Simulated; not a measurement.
An 8-atom cell of InGa3N4 (P3m1) from a materials database at its r2SCAN geometry, run at 2 levels of theory. No magnetic order and no zero-point or thermal motion.

The PBE+SOC input:
```yaml
crystal:
  lattice:
    - [3.2669149303, 0.0, 0.0]
    - [-1.6334574651, 2.8292313216, 0.0]
    - [0.0, 0.0, 10.7184439326]
  atoms:
    - { symbol: In, position: [0.0, 0.0, 0.9981804549] }
    - { symbol: Ga, position: [0.6666666667, 0.3333333333, 0.2594862831] }
    - { symbol: Ga, position: [0.6666666667, 0.3333333333, 0.7377125305] }
    - { symbol: Ga, position: [0.0, 0.0, 0.4984605683] }
    - { symbol: "N", position: [0.6666666667, 0.3333333333, 0.0800956951] }
    - { symbol: "N", position: [0.6666666667, 0.3333333333, 0.5559758312] }
    - { symbol: "N", position: [0.0, 0.0, 0.3167795629] }
    - { symbol: "N", position: [0.0, 0.0, 0.795110074] }
kpoints:
  mp_grid: { grid: [12, 12, 4] }
  band_path:
    path:
      - [0.0, 0.0, 0.0]
      - [0.5, 0.0, 0.0]
      - [0.3333333333, 0.3333333333, 0.0]
      - [0.0, 0.0, 0.5]
      - [0.5, 0.0, 0.5]
      - [0.3333333333, 0.3333333333, 0.5]
    npoints: 1
hamiltonian:
  xc: pbe
scf:
  occupations: { method: fermi_dirac, width: 0.02 }
  n_extra_bands: 12
magnetization:
  noncollinear: true
  spin_orbit: true
output:
  forces: true
  stress: true
  eigenvalues: true
```

Main results, then, where recorded, the levels near the gap in eV from the Fermi energy (columns number the bands from 0), one row a point of the path (Γ, M, K, A, L, H):
```
Crystal: 8 atoms, lattice volume = 99.069 Å³
Symmetry: 6 space group operations + 6 with time reversal
Magnetic group: BNS 156.50 (UNI 1280)
```
```
Basis set: ecut = 420 eV, 1955 PW (Γ)
k-points: 69 of 576 (time reversal used)
SCF converged after 11 iterations
Free energy (F): -18487.025228 eV
Fermi energy:    10.392390 eV
--- Forces (eV/Å), atoms counted from 1 ---
  atom   1  In      0.00000      0.00000    -0.12717
  atom   2  Ga      0.00000      0.00000      0.04007
  atom   3  Ga      0.00000      0.00000      0.06688
  atom   4  Ga      0.00000      0.00000      0.03737
  atom   5  N       0.00000      0.00000      0.00508
  atom   6  N       0.00000      0.00000    -0.03892
  atom   7  N       0.00000      0.00000    -0.03539
  atom   8  N       0.00000      0.00000      0.05210
--- Stress (GPa, compression-positive) ---
        5.334293       0.000000       0.000000
        0.000000       5.334293       0.000000
        0.000000       0.000000       5.575574
  P = ⅓ Tr σ = 5.4147 GPa (54.147 kbar)
```
```tsv
band_62	band_63	band_64	band_65	band_66	band_67	band_68	band_69	band_70	band_71	band_72	band_73	band_74	band_75	band_76	band_77
-1.109	-1.109	-1.093	-1.093	-0.816	-0.816	-0.392	-0.392	-0.382	-0.382	0.351	0.351	2.777	2.777	3.026	3.026
-2.711	-2.711	-2.621	-2.621	-2.412	-2.412	-2.306	-2.306	-1.399	-1.399	3.101	3.101	3.360	3.360	4.198	4.198
-3.594	-3.545	-3.476	-3.463	-3.109	-3.048	-2.246	-2.233	-2.007	-2.000	4.113	4.176	5.058	5.099	5.119	5.182
-1.481	-1.481	-1.021	-1.021	-1.009	-1.009	-0.412	-0.412	-0.400	-0.400	1.370	1.370	2.017	2.017	2.989	2.989
-2.942	-2.942	-2.382	-2.382	-2.259	-2.259	-2.057	-2.057	-1.497	-1.497	3.026	3.026	3.224	3.224	3.953	3.953
-3.439	-3.337	-3.038	-3.021	-2.784	-2.742	-2.707	-2.704	-2.631	-2.630	4.451	4.533	5.312	5.316	5.372	5.399
```

PBE+SOC gives a direct gap of 0.73 eV at Γ.

HSE06. Against the first input these blocks differ (the band path and keys that only write files left aside):
```yaml
kpoints:
  mp_grid: { grid: [6, 6, 2] }
hamiltonian:
  xc: hse06
scf:
  occupations: { method: fixed }
  n_extra_bands: 6
```
(magnetization left out)

```
Basis set: ecut = 420 eV, 1955 PW (Γ)
k-points: 14 of 72 (time reversal used)
Exchange kernel: α = 0.2500, screened, ω = 0.2079 Å⁻¹, Wigner–Seitz truncation, v(0) = 1044.8180 eV·Å³, q-mesh 6×6×2
hybrid outer 1: dexx = +3.807e-2 eV, tail = 1.09e-4 eV
hybrid outer 2: dexx = +2.203e-6 eV, tail = 5.08e-8 eV, Δε = 3.19e-3 eV, ΔF = 9.27e-3 eV/Å
hybrid outer 3: dexx = +1.273e-9 eV, tail = 1.56e-9 eV, Δε = 8.57e-5 eV, ΔF = 1.10e-4 eV/Å
hybrid SCF converged: 3 outer / 17 inner (+5 warm-up)
Free energy (F): -18490.146583 eV
Fermi energy:    9.217323 eV
--- Forces (eV/Å), atoms counted from 1 ---
  atom   1  In      0.00000      0.00000      0.09938
  atom   2  Ga      0.00000      0.00000      0.03620
  atom   3  Ga      0.00000      0.00000    -0.01558
  atom   4  Ga      0.00000      0.00000    -0.00105
  atom   5  N       0.00000      0.00000    -0.22545
  atom   6  N       0.00000      0.00000      0.00144
  atom   7  N       0.00000      0.00000      0.00173
  atom   8  N       0.00000      0.00000      0.10334
--- Stress (GPa, compression-positive) ---
       -0.366684       0.000000       0.000000
        0.000000      -0.366684       0.000000
        0.000000       0.000000      -0.856102
  P = ⅓ Tr σ = -0.5298 GPa (-5.298 kbar)
```
```tsv
band_31	band_32	band_33	band_34	band_35	band_36	band_37	band_38
-0.744	-0.744	-0.418	0.000	0.000	1.862	4.480	4.752
-2.477	-2.385	-2.146	-2.063	-1.096	4.688	4.923	5.862
-3.390	-3.305	-2.910	-1.963	-1.713	5.622	6.828	6.901
-1.173	-0.647	-0.647	-0.023	-0.023	2.809	3.617	4.742
-2.738	-2.114	-1.988	-1.775	-1.209	4.618	4.785	5.596
-3.237	-2.812	-2.512	-2.469	-2.384	6.004	6.901	7.258
```

With HSE06 the gap is 1.86 eV and direct, at Γ. The mean pressure at these positions is -0.5 GPa, compression counted positive. (The program warns that its thresholds are loose for a hybrid's stress.)

Small level splittings and stresses of the hybrids carry the error of their coarser meshes.

Totals of different functionals, or with and without spin-orbit coupling, can't be compared.

Only the levels marked +SOC include spin-orbit coupling.

The meshes of the hybrids are coarse, so their gaps aren't converged to the digits shown.

Time and hardware: 5 timed runs behind this (inputs of 8 atoms) needed 30 s to 5.1 min of wall time each (median 1.8 min), on 4 threads of Intel Xeon at 2.5 GHz (Skylake/Cascade Lake). For example: PBE band structure, 30 s; PBE relaxation, 58 s; r2SCAN relaxation, 2 min; HSE06 single point, 5.1 min. Launch command: `dft run input.yaml --threads 4 --pin off --max-ram 5529MiB --backend cpu --events-out ev --progress --plain --runs-dir out`. This isn't a like-for-like benchmark. The hosts were shared with other jobs. The program was a development build.
